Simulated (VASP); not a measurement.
The system is MgTe.

```
CELL_PARAMETERS angstrom
4.52000 0.00000 0.00000
-2.26000 3.91443 0.00000
0.00000 0.00000 7.33000
ATOMIC_POSITIONS crystal
Te 0.66667 0.33333 0.88500
Te 0.33333 0.66667 0.38500
Mg 0.66667 0.33333 0.50000
Mg 0.33333 0.66667 0.00000
```

Base run:

```yaml
Program: VASP 6.6.1
Functional: PBE
Potentials_or_basis: VASP PAW PBE potentials, release 64 (Te, Mg)
Cutoff: 520 eV
k_mesh: 7 × 7 × 4
Occupations: fermi-dirac, width 0.05 eV
Spin: no spin polarisation
```

Its results: band gap on the k mesh 2.55 eV, direct.

Q: The run is repeated on the same cell with these changes: functional from PBE to PBEsol. What comes out?

A: Band gap on the k mesh 2.44 eV, direct.

Caveats: spin-orbit coupling is left out, which moves the levels of the heavy elements.

Run times: of two timed runs behind this (inputs of 4 atoms), the shorter needed 2 min of wall time and the longer 3.2 min, on one MPI rank of Intel Xeon Platinum 8259CL (Skylake/Cascade Lake). The hosts were shared with other jobs.
